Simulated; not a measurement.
# AlN: one crystal by all-electron and frozen-core methods

Aim: solve AlN at one geometry with full-potential LAPW, frozen-core PAW and datasets made for this crystal, and see where they agree.

Computed with an electronic-structure code (DFT PBE, scalar-relativistic, unless a step's input says otherwise).

**What was measured.**

“Structural and optical properties of self-assembled AlN nanowires grown on SiO2/Si substrates by molecular beam epitaxy”, 2024, arxiv:2402.00216 quotes, for a bulk crystal of AlN at 0 K: band gap 6.0343 eV (an exciton energy, a little under the gap).

The runs below are set against these values where they give the same quantity.

## 1. The structure to begin with

It takes space group P6_3mc (No. 186, hexagonal). The conventional cell has a = 3.111 Å, b = 3.111 Å, c = 4.978 Å, α = 90.00°, β = 90.00°, γ = 120.00°. Al (site symmetry 3m) has 4 N at 1.89 to 1.92 Å as nearest neighbours. N (site symmetry 3m) is surrounded by 4 Al at 1.89 to 1.92 Å.

As a file:

```xyz
4
Lattice="3.1110 0.0000 0.0000 -1.5555 2.6942 0.0000 0.0000 0.0000 4.9780" Properties=species:S:1:pos:R:3 pbc="T T T"
Al    0.0000    1.7961    0.0000
Al    1.5555    0.8981    2.4890
N     0.0000    1.7961    1.9165
N     1.5555    0.8981    4.4055
```

Structure: COD 9008860, as refined from experiment and not relaxed.

Atoms are numbered in the order of the input: Al1, Al2, N3, N4.

## 2. Full-potential LAPW

input.yaml reads:

```yaml
crystal:
  lattice:
    - [3.1110021516, 0.0, 0.0]
    - [-1.5555010758, 2.6942068945, 0.0]
    - [0.0, 0.0, 4.978]
  atoms:
    - { symbol: Al, position: [0.3333333333, 0.6666666667, 0.0] }
    - { symbol: Al, position: [0.6666666667, 0.3333333333, 0.5] }
    - { symbol: "N", position: [0.3333333333, 0.6666666667, 0.385] }
    - { symbol: "N", position: [0.6666666667, 0.3333333333, 0.885] }
kpoints:
  mp_grid: { grid: [10, 10, 6] }
  band_path:
    path:
      - [0.0, 0.0, 0.0]
      - [0.5, 0.0, 0.0]
      - [0.3333333333, 0.3333333333, 0.0]
      - [0.0, 0.0, 0.0]
      - [0.0, 0.0, 0.5]
      - [0.5, 0.0, 0.5]
      - [0.3333333333, 0.3333333333, 0.5]
      - [0.0, 0.0, 0.5]
      - [0.5, 0.0, 0.5]
    npoints: 8
scf:
  occupations: { method: fermi_dirac, width: 0.03 }
hamiltonian:
  xc: pbe
  pseudopotentials: { kind: all_electron, lapw: { basis_error: 0.001 } }
output:
  forces: true
  stress: true
  eigenvalues: true
  fatbands: true
  populations: true
  dos: { projected: true, de: 0.2, e_range: [-14, 8] }
```

Log, shortened:

```text
Al: projections on atomic orbitals take those of the free atom 1s2 2s2 2p6 3s2 3p1, of charge +0.00 (hamiltonian.pseudopotentials.projection_atoms)
N: projections on atomic orbitals take those of the free atom 1s2 2s2 2p3, of charge +0.00 (hamiltonian.pseudopotentials.projection_atoms)
LAPW: plane waves up to 9.994 Å⁻¹, error target 1.0e-3 eV per atom; small_component_spin mean_spin; N in spheres of 0.904 Å, 7 of its electrons in bands, Dirac shells []; Al in spheres of 0.981 Å, 11 of its electrons in bands, Dirac shells []
[...]
Pseudopotentials: kind: all_electron
Pseudopotential: Al, LAPW, valence charge 11, Koelling and Harmon's equation, gaussian nucleus
Pseudopotential: N, LAPW, valence charge 7, Koelling and Harmon's equation, gaussian nucleus
Functional definition: PBE
[...]
Crystal: 4 atoms, lattice volume = 41.724 Å³
Basis set: ecut = 380.5236335081262 eV, 699 PW (Γ), exchange–correlation at level 2
Bands: 22, of which v1, the nominal top of the filled ones, is band 18 counted from 1 (17 counted from 0)
Symmetry: 12 space group operations
Space group: P63mc (ITA 186), of the structure as read, at distance tolerance 3.5e-5 Å
k-points: 56 of 600 (time reversal used)
[...]
SCF iter   1: F=—  HF=-16205.564366 eV  |F-HF|=—  |Δ(HF+E_count)|=         —  Δρ=1.50e-1  dr2=1.12e1  ethr=3.12e-2  ⟨swp⟩=2.0  Hψ=8443  notcnv=0
[...]
the basis was enlarged: its passes take 702.5 KiB over the memory plan, 1 of 1 planned eigensolver slots
[...]
SCF iter   8: F=-16200.804615 eV  HF=-16200.804615 eV  |F-HF|=4.34e-9  |Δ(HF+E_count)|=   2.72e-7  Δρ=7.86e-6  dr2=2.41e-8  ethr=1.31e-9  ⟨swp⟩=3.0  Hψ=3929  notcnv=0
[...]
NSCF: frozen V_eff on 65 k-points
SCF converged after 8 iterations
Free energy (F): -16200.804615 eV
[...]
E sigma→0 (E₀):  -16200.804615 eV
Fermi energy:    10.839404 eV
[...]
--- Forces (eV/Å), atoms counted from 1 ---
  atom   1  Al     0.00000000    -0.00000000     0.18121073
  atom   2  Al     0.00000000     0.00000000     0.18121073
  atom   3  N      0.00000000    -0.00000000    -0.18123338
  atom   4  N     -0.00000000     0.00000000    -0.18123338
[...]
--- Stress (GPa, compression-positive) ---
        4.566793       0.000000       0.000000
        0.000000       4.566793       0.000000
        0.000000       0.000000       2.720428
  P = ⅓ Tr σ = 3.9513 GPa (39.513 kbar)
--- Band table (eV; the first three rows and the last of 56) ---
  k-point 0: bands = ["-364.9607", "-364.9607", "-91.8987", "-91.8977", "-53.3797", "-53.3688", "-53.3561", "-53.3561", "-53.3542", "-53.3542", "-6.5015", "-4.3486", "2.7164", "7.8032", "7.8032", "8.4558", "8.4558", "8.7494", "12.9107", "15.3654", "19.3541", "19.8373"]
[...]
--- Löwdin populations: 4 sites ---
  site symbol       q [e]
     0     Al     11.9457
     1     Al     11.9457
     2      N      7.9891
     3      N      7.9891
  spilling = 0.003262 (of n_electrons = 40.000000)
```

Run time: 25 s. Hardware: 1 thread, shared host.

Read from it: pressure 3.95 GPa; gap 4.16 eV, direct at Γ; largest force 0.181 eV/Å.

Levels at the path's labelled points, in eV from the valence-band top:

```tsv
point	band 15	band 16	band 17	band 18	band 19	band 20	band 21
Γ	-0.95	-0.29	-0.29	0.00	4.16	6.62	10.60
M	-3.38	-2.17	-1.80	-0.77	5.77	5.79	8.13
K	-3.85	-2.53	-2.41	-2.41	5.04	8.30	9.60
Γ	-0.95	-0.29	-0.29	0.00	4.16	6.62	10.60
A	-0.63	-0.63	-0.63	-0.63	6.44	6.44	10.28
L	-1.54	-1.54	-1.39	-1.39	5.27	5.27	9.18
H	-3.93	-3.93	-0.82	-0.82	7.39	7.39	7.74
A	-0.63	-0.63	-0.63	-0.63	6.44	6.44	10.28
L	-1.54	-1.54	-1.39	-1.39	5.27	5.27	9.18
```

States per cell, counted by energy window (eV from the valence-band top, on a grid of 0.20 eV):

```tsv
from	to	total	N 2p	Al 3p	Al 3s	N 2s
-7	-6	0.00	0.00	0.00	0.00	0.00
-6	-5	1.20	0.73	0.23	0.20	0.03
-5	-4	2.06	1.31	0.32	0.31	0.10
-4	-3	1.35	0.92	0.23	0.12	0.06
-3	-2	2.03	1.53	0.34	0.10	0.04
-2	-1	3.28	2.73	0.41	0.07	0.03
-1	0	2.08	1.88	0.14	0.01	0.00
0	1	0.00	0.00	0.00	0.00	0.00
1	2	0.00	0.00	0.00	0.00	0.00
2	3	0.00	0.00	0.00	0.00	0.00
3	4	0.00	0.00	0.00	0.00	0.00
4	5	0.03	0.00	0.00	0.01	0.01
5	6	1.13	0.12	0.59	0.06	0.18
6	7	1.91	0.27	0.97	0.10	0.31
7	8	0.92	0.15	0.42	0.09	0.12
```

## 3. Frozen-core PAW

Edit input.yaml of step 2 so:

```diff
@@ -28,3 +28,3 @@
   xc: pbe
-  pseudopotentials: { kind: all_electron, lapw: { basis_error: 0.001 } }
+  pseudopotentials: { kind: paw }
 output:
@@ -33,4 +33,5 @@
   eigenvalues: true
-  fatbands: true
+  efg: { contact_densities: true }
   populations: true
+  bader: true
   dos: { projected: true, de: 0.2, e_range: [-14, 8] }
```

Log:

```text
Engine: dft
Pseudopotentials: kind: paw
Pseudopotential: Al, paw, valence charge 3, recommended cutoff 420 eV (normal)
Pseudopotential: N, paw, valence charge 5, recommended cutoff 420 eV (normal)
[... 1 set-up line as earlier in the session ...]
  parameter kappa = 0.804
  parameter beta = 0.06672455060314922
  exchange = pbe_x(kappa = kappa, mu = beta*pi^2/3)
  correlation = pbe_c(beta = beta)
Crystal: 4 atoms, lattice volume = 41.724 Å³
Basis set: ecut = 420 eV, 809 PW (Γ), exchange–correlation on 48×48×72 points (8 copies of the dense FFT grid, shifted against one another)
Bands: 12, of which v1, the nominal top of the filled ones, is band 8 counted from 1 (7 counted from 0)
[... 2 set-up lines as earlier in the session ...]
k-points: 56 of 600 (time reversal used)
Non-local potential: Al, projectors of the file, l = 0: 2, l = 1: 2, l = 2: 1
Non-local potential: N, projectors of the file, l = 0: 2, l = 1: 2, l = 2: 1
PAW form: soft (Blöchl's): semilocal exchange-correlation on the pseudo side does not see the compensation charge
PAW one-centre angular grid: Al, 110 points (default); XC on 64 Gauss nodes
PAW one-centre angular grid: N, 110 points (default); XC on 64 Gauss nodes
Initial density: superposition of atomic densities (neutral atoms: chi_scale 0, normalization atom), corrected by the library's trained network
Initial wavefunctions: pseudopotential atomic-orbital guess
Functional: x = pbe(κ = 0.804, μ = 0.2195149727645171), c = pbe(β = 0.06672455060314922)
SCF iter   1: F=—  HF=-1848.494202 eV  |F-HF|=—  |Δ(HF+E_count)|=         —  Δρ=8.46e-4  dr2=1.48e-4  ethr=1.77e-3  ⟨swp⟩=6.0  Hψ=4499  notcnv=0
preconditioner: auto → none  [insulator: Δε(μ)=4.150 eV  Ē_g=13.145 eV  σ=0.030 eV  W_gap=1.00  n_scr=2 (ndim 8)  ℏωp=23.0 eV  f_vac=0.000  D(μ)=0.00/eV (n_scr^D=0)  ε∞_Penn≈4.1]
SCF iter   2: F=—  HF=-1848.494498 eV  |F-HF|=—  |Δ(HF+E_count)|=   2.96e-4  Δρ=4.05e-4  dr2=2.14e-5  ethr=9.26e-7  ⟨swp⟩=2.4  Hψ=1534  notcnv=0
SCF iter   3: F=—  HF=-1848.494420 eV  |F-HF|=—  |Δ(HF+E_count)|=   7.78e-5  Δρ=7.44e-5  dr2=9.89e-7  ethr=1.34e-7  ⟨swp⟩=2.5  Hψ=1127  notcnv=0
iter 4 did not close the SCF: its close was put off for the readings that it lacked (scf_convergence_deferred on its scf_iter line)
SCF iter   4: F=-1848.494423 eV  HF=-1848.494423 eV  |F-HF|=1.10e-8  |Δ(HF+E_count)|=   2.55e-6  Δρ=9.26e-6  dr2=1.57e-8  ethr=6.18e-9  ⟨swp⟩=2.0  Hψ=1101  notcnv=0
iter 5 did not close the SCF: its close was put off for the readings that it lacked (scf_convergence_deferred on its scf_iter line)
SCF iter   5: F=-1848.494423 eV  HF=-1848.494423 eV  |F-HF|=3.92e-10  |Δ(HF+E_count)|=   1.32e-8  Δρ=1.83e-6  dr2=6.59e-10  ethr=9.81e-11  ⟨swp⟩=2.5  Hψ=1137  notcnv=0
SCF iter   6: F=-1848.494423 eV  HF=-1848.494423 eV  |F-HF|=5.91e-12  |Δ(HF+E_count)|=  1.54e-10  Δρ=2.36e-7  dr2=9.13e-12  ethr=4.12e-12  ⟨swp⟩=1.2  Hψ=1955  notcnv=0
SCF 1 converged in 6 iterations: F = -1848.494423 eV  dr2 = 9.13e-12
NSCF: frozen V_eff on 65 k-points
SCF converged after 6 iterations
Free energy (F): -1848.494423 eV
Harris-Foulkes:  -1848.494423 eV  (|F-HF|=5.91e-12)
Internal energy: -1848.494423 eV  (E = F + TS)
E sigma→0 (E₀):  -1848.494423 eV
Fermi energy:    9.305963 eV
--- Per-component energies (eV) ---
  E_band       = 30.635724
  E_kinetic    = 319.112625
  E_local      = -447.910529  (includes V_loc(G=0)·N_el)
  E_nonlocal   = 110.866384
  E_hartree    = 155.587172
  E_xc         = -203.773534
  E_vxc        = -216.057625  (∫ρ·V_xc dr)
  E_paw        = -1190.342047  (= ΣΔE_a)
  E_vpaw       = -46.549652  (= ΣTr[D̂ρ^β])
  E_aug_tail   = 0.000194  (compensation charges beyond the density's cutoff)
  E_ewald      = -592.034687
  E_smearing   = -0.000000  (= −TS)
  E_closure    = 0.000000  (closes the sum)
  Σ components = -1848.494423   (vs F -1848.494423, Δ=0.00e0)
--- Forces (eV/Å), atoms counted from 1 ---
  atom   1  Al     0.00000000    -0.00000000     0.18015379
  atom   2  Al     0.00000000     0.00000000     0.18015379
  atom   3  N      0.00000000     0.00000000    -0.18017453
  atom   4  N      0.00000000    -0.00000000    -0.18017453
  max |Σ_I F_I| component: 4.15e-5 eV/Å
--- Stress (GPa, compression-positive) ---
        4.670515       0.000000       0.000000
        0.000000       4.670515       0.000000
        0.000000       0.000000       2.804790
  P = ⅓ Tr σ = 4.0486 GPa (40.486 kbar)
--- PAW observables at the nuclei: V_zz in 10²¹ V/m², potentials from the cell's mean, atoms counted from 1 ---
  atom   1  Al V_zz =    +0.836639   η = 0.0000   by run symmetry: allowed
            electrostatic potential = -1231.329453 V   contact ρ = 10081.559222 e/Å³
  atom   2  Al V_zz =    +0.836639   η = 0.0000   by run symmetry: allowed
            electrostatic potential = -1231.329453 V   contact ρ = 10081.559222 e/Å³
  atom   3  N  V_zz =    +0.033825   η = 0.0000   by run symmetry: allowed
            electrostatic potential = -516.705141 V   contact ρ = 1412.638164 e/Å³
  atom   4  N  V_zz =    +0.033825   η = 0.0000   by run symmetry: allowed
            electrostatic potential = -516.705141 V   contact ρ = 1412.638164 e/Å³
--- Band table (eV; the first three rows and the last of 56) ---
  k-point 0: bands = ["-8.0183", "-5.8733", "1.1961", "6.2752", "6.2752", "6.9252", "6.9252", "7.2197", "11.3736", "13.8413", "17.8240", "18.3177"]
  k-point 1: bands = ["-7.9120", "-6.0801", "1.5670", "6.3166", "6.3166", "6.6083", "6.8790", "6.8790", "11.8767", "13.9096", "17.6441", "18.2865"]
  k-point 2: bands = ["-7.6038", "-6.5728", "2.5411", "5.3072", "6.4305", "6.4305", "6.7552", "6.7552", "12.8412", "13.9745", "17.3530", "18.3261"]
  k-point 55: bands = ["-5.5102", "-5.5102", "2.2429", "2.2429", "3.5070", "3.5070", "6.3707", "6.3707", "14.2511", "14.2511", "15.3932", "15.3932"]
--- Löwdin populations: 4 sites ---
  site symbol       q [e]
     0     Al      1.9008
     1     Al      1.9008
     2      N      6.0352
     3      N      6.0352
  spilling = 0.008012 (of n_electrons = 16.000000)
--- Bader charges: 4 sites ---
  site symbol  charge [e]  shift [e]
     0     Al      2.4370     0.0012
     1     Al      2.4369     0.0012
     2      N     -2.4370     0.0012
     3      N     -2.4369     0.0012
  estimated error of the sums over rays = 5.9e-4 e
```

It took 41 s on 1 thread, shared host.

This run gives: pressure 4.05 GPa; gap 4.15 eV, direct at Γ; largest force 0.180 eV/Å; Vzz Al1 0.84 (η = 0.00), N3 0.03 (η = 0.00) (10²¹ V/m²).

```tsv
atom	Bader charge (e)	basin volume (Å³)
Al1	+2.44	3.94
N3	-2.44	16.92
```

## 4. Datasets made for this crystal

Edit input.yaml of step 3 so:

```diff
@@ -28,3 +28,3 @@
   xc: pbe
-  pseudopotentials: { kind: paw }
+  pseudopotentials: { kind: all_electron, datasets: crystal }
 output:
@@ -34,4 +34 @@
   efg: { contact_densities: true }
-  populations: true
-  bader: true
-  dos: { projected: true, de: 0.2, e_range: [-14, 8] }
```

Log, shortened:

```text
[...]
[... 1 set-up line as earlier in the session ...]
Pseudopotential: Al, paw, valence charge 11, recommended cutoff 360 eV (normal), Koelling and Harmon's equation, gaussian nucleus
Pseudopotential: N, paw, valence charge 5, recommended cutoff 360 eV (normal), Koelling and Harmon's equation, gaussian nucleus
[... 1 set-up line as earlier in the session ...]
[...]
Crystal: 4 atoms, lattice volume = 41.724 Å³
Basis set: ecut = 360 eV, 639 PW (Γ), exchange–correlation on 48×48×72 points (8 copies of the dense FFT grid, shifted against one another)
Bands: 12, of which v1, the nominal top of the filled ones, is band 8 counted from 1 (7 counted from 0)
[... 2 set-up lines as earlier in the session ...]
k-points: 56 of 600 (time reversal used)
[...]
        0.000000       0.000000       2.717480
  P = ⅓ Tr σ = 3.9483 GPa (39.483 kbar)
  It holds what live shells' own plane waves past their cutoff add
--- PAW observables at the nuclei: V_zz in 10²¹ V/m², potentials from the cell's mean, atoms counted from 1 ---
  atom   1  Al V_zz =    +0.844296   η = 0.0000   by run symmetry: allowed
            electrostatic potential = -1231.086743 V   contact ρ = 10087.640441 e/Å³
  atom   2  Al V_zz =    +0.844296   η = 0.0000   by run symmetry: allowed
            electrostatic potential = -1231.086743 V   contact ρ = 10087.640441 e/Å³
  atom   3  N  V_zz =    +0.041101   η = 0.0000   by run symmetry: allowed
            electrostatic potential = -516.740080 V   contact ρ = 1412.886197 e/Å³
  atom   4  N  V_zz =    +0.041101   η = 0.0000   by run symmetry: allowed
            electrostatic potential = -516.740080 V   contact ρ = 1412.886197 e/Å³
--- Band table (eV; the first three rows and the last of 56) ---
  k-point 0: bands = ["-6.5015", "-4.3487", "2.7163", "7.8031", "7.8031", "8.4557", "8.4557", "8.7494", "12.9107", "15.3653"]
[...]
```

It took 15 s on 1 thread, shared host.

Read from it: pressure 3.95 GPa; gap 4.16 eV, direct at Γ; largest force 0.181 eV/Å; Vzz Al1 0.84 (η = 0.00), N3 0.04 (η = 0.00) (10²¹ V/m²).

```tsv
atom	contact density (e/Å³)
Al1	10087.64
N3	1412.886
```

## 5. The methods compared

Highest filled and lowest empty level at the labelled points (eV from each run's valence-band top):

```tsv
point	LAPW top	LAPW bottom	PAW top	PAW bottom	crystal datasets top	crystal datasets bottom
Γ	0.00	4.16	0.00	4.15	0.00	4.16
M	-0.77	5.77	-0.77	5.78	-0.77	5.77
K	-2.41	5.04	-2.41	5.05	-2.41	5.04
Γ	0.00	4.16	0.00	4.15	0.00	4.16
A	-0.63	6.44	-0.63	6.44	-0.63	6.44
L	-1.39	5.27	-1.39	5.28	-1.39	5.27
H	-0.82	7.39	-0.82	7.39	-0.82	7.39
A	-0.63	6.44	-0.63	6.44	-0.63	6.44
L	-1.39	5.27	-1.39	5.28	-1.39	5.27
```

| method | pressure (GPa) | gap (eV) | largest force (eV/Å) | Vzz Al1 (10²¹ V/m²) | Vzz N3 (10²¹ V/m²) | SCF cycles, all passes |
| --- | --- | --- | --- | --- | --- | --- |
| LAPW | 3.95 | 4.16 | 0.181 | – | – | 8 |
| PAW | 4.05 | 4.15 | 0.180 | 0.84 | 0.03 | 6 |
| crystal datasets | 3.95 | 4.16 | 0.181 | 0.84 | 0.04 | 8 |

## 6. Outcome

```
           quantity                                               value
           pressure      LAPW 3.95, PAW 4.05, crystal datasets 3.95 GPa
         gap (LAPW)                                4.16 eV, direct at Γ
      largest force  LAPW 0.181, PAW 0.180, crystal datasets 0.181 eV/Å
Bader charges (PAW)                               Al1 +2.44, N3 -2.44 e
```

What this shows: At this geometry the cell is under compression of 4.0 GPa, so it would expand if let go. The gap is 4.16 eV, direct at Γ. It is the Kohn-Sham gap of a semilocal functional, which mostly lies below the gap found in experiment. Measured gap of AlN: 6.0343 eV (an exciton energy, a little under the gap; 0 K; quoted in “Structural and optical properties of self-assembled AlN nanowires grown on SiO2/Si substrates by molecular beam epitaxy”, 2024, arxiv:2402.00216). This calculation gives 4.16 eV (-31.0 %). 2 values of this kind are on record (6.034 to 6.0343 eV); this one was drawn at random. Semilocal functionals fall short of gaps. The calculation has no temperature and no excitons. The top eV of the valence band is mostly N 2p (92 % of the projected weight). The projection holds only the free atom's occupied shells (Al 3s, Al 3p, N 2s, N 2p in this range). The field gradient at Al1, the largest by crystal datasets, is 0.84 by PAW and 0.84 by crystal datasets (10²¹ V/m²), within 5 %. PAW lies +0.10 GPa from LAPW in pressure and less than 0.01 eV in the gap. The forces differ by at most 1 meV/Å in a component, on a largest force of 0.181 eV/Å.
